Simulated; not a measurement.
**NaTiPO5, one structure, two calculations**

Cell: a Materials Project structure (computed, not necessarily an observed phase), atoms as given.

Space group Pnma (No. 62); a = 7.4963, b = 6.5478, c = 7.8170 Å.

| site | Wyckoff | site symmetry | x | y | z |
| --- | --- | --- | --- | --- | --- |
| Na | 4a | -1 | 0.0000 | 0.0000 | 0.0000 |
| Ti | 4c | .m. | 0.1649 | 0.2500 | 0.2850 |
| P | 4c | .m. | 0.1253 | 0.7500 | 0.3923 |
| O13 | 4c | .m. | 0.0536 | 0.2500 | 0.5074 |
| O14 | 4c | .m. | 0.1077 | 0.7500 | 0.8286 |
| O15 | 8d | 1 | 0.1353 | 0.5589 | 0.2759 |
| O17 | 4c | .m. | 0.2143 | 0.2500 | 0.0207 |

One atom of each set is listed.

First run. Method: Kohn–Sham DFT, PBE, plane waves and PAW, scalar-relativistic, 420 eV cutoff, Γ-centred 3×3×3 k-points, Fermi–Dirac smearing 0.02 eV.

```json
{"site": "Na", "V_zz (10²¹ V/m²)": "-1.10", "η": "0.63"}
{"site": "Ti", "V_zz (10²¹ V/m²)": "-6.59", "η": "0.02"}
{"site": "P", "V_zz (10²¹ V/m²)": "0.78", "η": "0.71"}
{"site": "O13", "V_zz (10²¹ V/m²)": "9.78", "η": "0.04"}
{"site": "O14", "V_zz (10²¹ V/m²)": "0.82", "η": "0.04"}
{"site": "O15", "V_zz (10²¹ V/m²)": "10.22", "η": "0.26"}
{"site": "O17", "V_zz (10²¹ V/m²)": "10.05", "η": "0.01"}
```

Second run. The same atoms and settings, except that the functional is r2SCAN and the cutoff is 500 eV.

Q: What does the second run give?

A: 

```json
{"site": "Na", "V_zz": "-1.13", "η": "0.61", "change of V_zz": "-0.03"}
{"site": "Ti", "V_zz": "-6.36", "η": "0.02", "change of V_zz": "+0.23"}
{"site": "P", "V_zz": "0.84", "η": "0.68", "change of V_zz": "+0.06"}
{"site": "O13", "V_zz": "10.00", "η": "0.04", "change of V_zz": "+0.22"}
{"site": "O14", "V_zz": "0.99", "η": "0.22", "change of V_zz": "+0.17"}
{"site": "O15", "V_zz": "10.40", "η": "0.26", "change of V_zz": "+0.18"}
{"site": "O17", "V_zz": "10.22", "η": "0.01", "change of V_zz": "+0.17"}
```

The largest change of V_zz is on Ti, from -6.59 to -6.36. In per cent, |V_zz| changes by +3 on Na, -3 on Ti, +7 on P, +2 to +20 on O (all sites that start above 0.5). Where |V_zz| stays above 0.1, η moves most on O14, from 0.04 to 0.22.

For the first run: The largest force is 0.3 eV/Å, so the atoms aren't at the calculated equilibrium and relaxing them would move these values.
For the second run: At this cell the r2SCAN pressure is -5 GPa, so with r2SCAN the cell would shrink if it were relaxed. The entry's cell may itself be off. The largest force is 0.5 eV/Å, so the atoms aren't at the calculated equilibrium and relaxing them would move these values.

Of two timed runs behind this (inputs of 32 atoms), the shorter took 20 s of wall time and the longer 44 s, on one thread of AMD EPYC 9R45 (Zen 5). Launch command: `dft run input.yaml --threads 1 --pin off --max-ram 2560MiB --backend cpu --events-out ev --progress --plain --runs-dir out`. The hosts were shared, and the program was a development build.
